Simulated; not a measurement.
# A series in volume per atom on TiRu

Results calculated with an electronic-structure code, not measured. Periodic Kohn-Sham DFT of a crystal at fixed atoms; pressure and stress are positive in compression; the energy is the free energy less that of spherical unpolarised free atoms; site moments are those in the method's own spheres, positive along +z.

Cell of the first row (space group Pm-3m, No. 221):
```
CELL_PARAMETERS angstrom
3.02550 0.00000 0.00000
0.00000 3.02550 0.00000
0.00000 0.00000 3.02550
ATOMIC_POSITIONS crystal
Ti 0.50000 0.50000 0.50000
Ru 0.00000 0.00000 0.00000
```

Settings of every row: method all-electron LAPW; functional PBE; relativity scalar; k mesh 13x13x13; filling fermi-dirac; smearing width 0.08 eV; basis error target 0.5 meV/atom; nucleus gaussian.

Atom start moment: 0 on all atoms.

| row | volume per atom (Å³) | pressure (GPa) | energy less free atoms (eV/atom) |
| --- | --- | --- | --- |
| 1 | 13.848 | 13.105 | -8.6983 |
| 2 | 14.136 | ? | ? |
| 3 | 14.425 | 3.013 | -8.7267 |
| 4 | 14.713 | -1.294 | -8.7282 |
| 5 | 15.002 | -5.169 | -8.7223 |

Question: what pressure and energy less free atoms should row 2 give?

Worked fit of pressure. Take u = (V_r/V)^(2/3) − 1 with V_r = 14.569 Å³ an atom, which is twice the finite (Eulerian) strain; such expansions in the strain, on which the Birch-Murnaghan equation of state is built, carry the rest volume and the bulk modulus. The shown rows have u = 0.03442, 0.00664, -0.00654, -0.01934. Least squares give pressure = 0.8044 + 326.349 × u + 901.45 × u² GPa; a straight line predicts inner rows, each left out in turn, worse (root mean square 0.4 against 0.0053 GPa). The rows lie off it by 0.000, 0.002, -0.003, 0.001. The pressure vanishes at u = -0.0025, or V = 14.62 Å³ an atom, and there the bulk modulus at fixed shape and fractions is B = −V dP/dV = (2/3)(1 + u) dP/du = 214 GPa. The withheld row has u = 0.02032, so the fit gives 0.8044 + 326.349 × (0.02032) + 901.45 × (0.02032)² = 7.808 GPa.

The calculation gave 7.794 GPa. The fit lies 0.014 GPa (0.077 % of the column's range) above it; its largest miss of a shown row is 0.003 GPa.

Worked fit of energy less free atoms. Take u = (V_r/V)^(2/3) − 1 with V_r = 14.569 Å³ an atom, which is twice the finite (Eulerian) strain; such expansions in the strain, on which the Birch-Murnaghan equation of state is built, carry the rest volume and the bulk modulus. The shown rows have u = 0.03442, 0.00664, -0.00654, -0.01934. Least squares give energy less free atoms = −8.72842 + 0.1122 × u + 22.163 × u² eV/atom; a straight line predicts inner rows, each left out in turn, worse (root mean square 0.0098 against 8.9e-06 eV/atom). All shown rows lie on it to the printed digit. Its lowest point lies at u = -0.0025, or V = 14.62 Å³ an atom, and the curvature there gives the bulk modulus at fixed shape and fractions, B = (4/9)(1 + u)² E″(u)/V = 215 GPa. The withheld row has u = 0.02032, so the fit gives −8.72842 + 0.1122 × (0.02032) + 22.163 × (0.02032)² = -8.7170 eV/atom.

The calculation gave -8.717 eV/atom. The fit meets it to the printed digit.

Cost: 5 timed runs behind this (inputs of 2 atoms) took 7.1 to 12 s of wall time each (median 9 s), on one thread (processor not recorded). The program was a development build.
